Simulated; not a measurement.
# Ba2N: straining the crystal, biaxial strain in the a-b plane

One table from this session's results is given with a row withheld; the runs are named, their logs left out.

Method: DFT PBE+D3(BJ), scalar-relativistic, plane waves, PAW.

### The starting structure

Symmetry: R-3m, No. 166, trigonal system. The conventional cell has a = 3.964 Å, b = 3.964 Å, c = 22.272 Å, α = 90.00°, β = 90.00°, γ = 120.00°. Around Ba (site symmetry 3m) lie 3 N at 2.73 Å. N (site symmetry -3m) has 6 Ba at 2.73 Å as nearest neighbours.

Coordinates:

```
CELL_PARAMETERS angstrom
3.96413 0.00000 0.00000
-1.98207 3.43304 0.00000
0.00000 0.00000 22.27173
ATOMIC_POSITIONS crystal
Ba 0.33333 0.66667 0.93295
Ba 0.00000 0.00000 0.73372
Ba 0.00000 0.00000 0.26628
Ba 0.66667 0.33333 0.06705
Ba 0.66667 0.33333 0.59961
Ba 0.33333 0.66667 0.40039
N 0.00000 0.00000 0.00000
N 0.66667 0.33333 0.33333
N 0.33333 0.66667 0.66667
```

The unstrained cell was computed beforehand with the same settings: E(σ→0) = -36855.1581 eV for 9 atoms, gap none (metal).

Set-up of the first run:

The input, input.yaml:

```yaml
crystal:
  lattice:
    - [3.8848489269, 0.0, 0.0]
    - [-1.9424244634, 3.3643778606, 0.0]
    - [0.0, 0.0, 22.5389881525]
  atoms:
    - { symbol: Ba, position: [0.3333333333, 0.6666666667, 0.9329475258] }
    - { symbol: Ba, position: [0.0, 0.0, 0.7337191409] }
    - { symbol: Ba, position: [0.0, 0.0, 0.2662808591] }
    - { symbol: Ba, position: [0.6666666667, 0.3333333333, 0.0670524742] }
    - { symbol: Ba, position: [0.6666666667, 0.3333333333, 0.5996141925] }
    - { symbol: Ba, position: [0.3333333333, 0.6666666667, 0.4003858075] }
    - { symbol: "N", position: [0.0, 0.0, 0.0] }
    - { symbol: "N", position: [0.6666666667, 0.3333333333, 0.3333333333] }
    - { symbol: "N", position: [0.3333333333, 0.6666666667, 0.6666666667] }
basis:
  ecutwfc: 420
kpoints:
  mp_grid: { grid: [12, 12, 2] }
hamiltonian:
  xc: pbe
  dispersion: d3bj
scf:
  occupations: { method: gaussian, width: 0.1 }
output:
  forces: true
  stress: true
  eigenvalues: true
relax:
  adjacent_minimum: "off"
  f_tol: 0.008
  max_steps: 40
  cell: { stress_tol: 0.05, fix: [a, b, gamma] }
```

Among the steps run: Strain -2.0 %; Strain +2.0 %; Strain -4.0 %.

One table of the session follows, with a row left open; its other results are not shown here.

Lengths are those of the vectors of the cell that was run; stresses in GPa:

| strain (%) | ΔE (meV/atom) | a (Å) | b (Å) | c (Å) |
| --- | --- | --- | --- | --- |
| -4.0 | 22.6 | 3.806 | 3.806 | 22.544 |
| -2.0 | ? | ? | ? | ? |
| +0.0 | 0.0 | 3.964 | 3.964 | 22.272 |
| +2.0 | 5.4 | 4.043 | 4.043 | 22.146 |

Estimate the missing values for strain (%) = -2.0.

Worked estimate for «ΔE (meV/atom)». A straight line through the neighbours (-4.0, 22.6) and (0.0, 0.0) gives 22.6 + (0.0 − 22.6) × (-2.0 + 4.0) / (0.0 + 4.0) = 11.3; a parabola fitted to 3 rows on both sides gives 5.7.

As computed: ΔE (meV/atom): 5.3; a (Å): 3.885; b (Å): 3.885; c (Å): 22.417. In «ΔE (meV/atom)» the line misses by +6.0 and the parabola by +0.4.

ΔE is over the unstrained cell. Stress in GPa, positive in compression, on the Cartesian axes of the input. 

Caveats from the session: Spin polarisation is off in the runs that give these values; a magnetic solution could lie lower.

Wall times: PBE+D3(BJ) single point (9 atoms), 34 s; PBE+D3(BJ) cell relaxation (4 runs, 3 to 9 atoms), 75 s to 2.4 min each. They ran on one thread of Intel Xeon 6975P-C (Granite Rapids), where recorded. The times give a sense of scale, and aren't a controlled comparison. Some hosts were shared with other jobs. The program was a development build.
